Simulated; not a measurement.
# SnPt: convergence with k mesh

Input of the first run (k mesh 2 × 2 × 2); the others differ in this setting and in those tied to it:

File input.yaml:

```yaml
crystal:
  lattice:
    - [4.1014, 0.0, 0.0]
    - [-2.0507, 3.5519165911, 0.0]
    - [0.0, 0.0, 5.4405]
  atoms:
    - { symbol: Pt, position: [0.0, 0.0, 0.5] }
    - { symbol: Pt, position: [0.0, 0.0, 0.0] }
    - { symbol: Sn, position: [0.6666666667, 0.3333333333, 0.75] }
    - { symbol: Sn, position: [0.3333333333, 0.6666666667, 0.25] }
hamiltonian:
  xc: r2scan
  pseudopotentials: { kind: nc, accuracy: standard }
kpoints:
  mp_grid: { grid: [2, 2, 2] }
scf:
  occupations: { method: fermi_dirac, width: 0.05 }
output:
  forces: true
  stress: true
  eigenvalues: true
```

Potentials or basis: PseudoDojo standard (PBE files).

Launch:

```sh
$ dft run input.yaml --threads 2 --pin off --max-ram 5632MiB --backend cpu --events-out ev --progress --plain --runs-dir out
```

Hardware: 2 threads of Arm Neoverse V2, with other jobs on the host.

```
     k mesh  energy less the tightest run, at zero smearing (meV/atom)  pressure (GPa)  SCF cycles  CPU time (s)  peak memory (GiB)
  2 × 2 × 2                                                    -261.67           -1.90           8           6.8               0.81
  3 × 3 × 2                                                     -37.06            2.74           7           8.7               0.84
  4 × 4 × 3                                                      -7.92            2.60           7           9.2               0.85
  6 × 6 × 4                                                       7.33            2.43           7            20               0.91
  7 × 7 × 5                                                       7.83            2.22           8            25               0.92
  9 × 9 × 6                                                      -2.08            2.51           8            49                  1
10 × 10 × 7                                                       0.03            2.50           8            55                1.1
12 × 12 × 8                                                       0.00            2.40           8            78                1.3
```

Against the tightest run, the energy stays within 1 meV/atom from 10 × 10 × 7 on. Not settled before the last step: the pressure (to 0.1 GPa). Meshes of other sizes hit other points, so gaps and Fermi surfaces needn't settle smoothly. The tightest run that finished is the yardstick and may itself not be fully converged.

Caveat, for the tightest run too: the meta-GGA runs on potentials made for a GGA; the potentials were made for another functional, which shifts forces and pressure. Spin-orbit coupling is left out, which matters for the levels of Pt.
